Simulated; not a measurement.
Band structure of ZrPt3

```
Zr Pt
1.0
     3.99000    0.00000    0.00000
     0.00000    3.99000    0.00000
     0.00000    0.00000    3.99000
Zr Pt
1 3
Direct
  0.00000 0.00000 0.00000
  0.00000 0.50000 0.50000
  0.50000 0.00000 0.50000
  0.50000 0.50000 0.00000
```

Atoms are numbered in the order listed.

The cell comes from COD entry 1522858, which wasn't checked; take it as a given geometry.

No spin–orbit coupling, which matters for the heavy atoms here.

Theory: DFT, LDA, all-electron LAPW, scalar-relativistic.

The runs use a Γ-centred 9×9×9 k mesh, Fermi–Dirac smearing of 0.08 eV, basis error target 1 meV/atom, no spin polarisation.

Points in fractions of the reciprocal vectors of this cell: Γ (0, 0, 0), X (0, 0.5, 0), M (0.5, 0.5, 0), R (0.5, 0.5, 0.5). The path runs Γ–X–M–Γ–R–X–R–M. Energies are in eV from the Fermi level; (×n) counts levels within 4 meV of each other, which need not be degenerate by symmetry.

(1) Is there a gap?

(2) List the levels between -5 and 5 eV at the symmetry points.

## Answers

(1) none: bands cross the Fermi level, a metal.

(2) 
Γ: -4.08 (×3), -2.15 (×2), -1.13, -0.57 (×3), 1.46 (×3), 2.11 (×2), 3.78 (×3)
X: -4.72 (×2), -3.87, -3.39, -3.14, -3.07 (×2), -1.87, -0.56, -0.07 (×2), 1.23, 1.33, 3.60
M: -4.96, -4.92 (×2), -4.74 (×2), -4.57, -3.59, -3.43 (×2), -3.08, -2.89, -2.65, 0.67 (×2), 0.86 (×2), 1.28, 4.63, 4.88
R: -4.75 (×3), -4.05 (×3), -3.60 (×2), -1.41, -1.03 (×3), -0.42 (×3), 1.34 (×3), 2.98 (×2)

Timing: the run behind this (4 atoms in its input) took 3.9 min of wall time on one thread of Arm Neoverse V1, with a peak memory of 0.71 GiB. The command was `dft run input.yaml --threads 1 --pin off --max-ram 4096MiB --backend cpu --events-out ev --progress --plain --runs-dir out`. The host was shared, so the time is rough. The program was a development build.
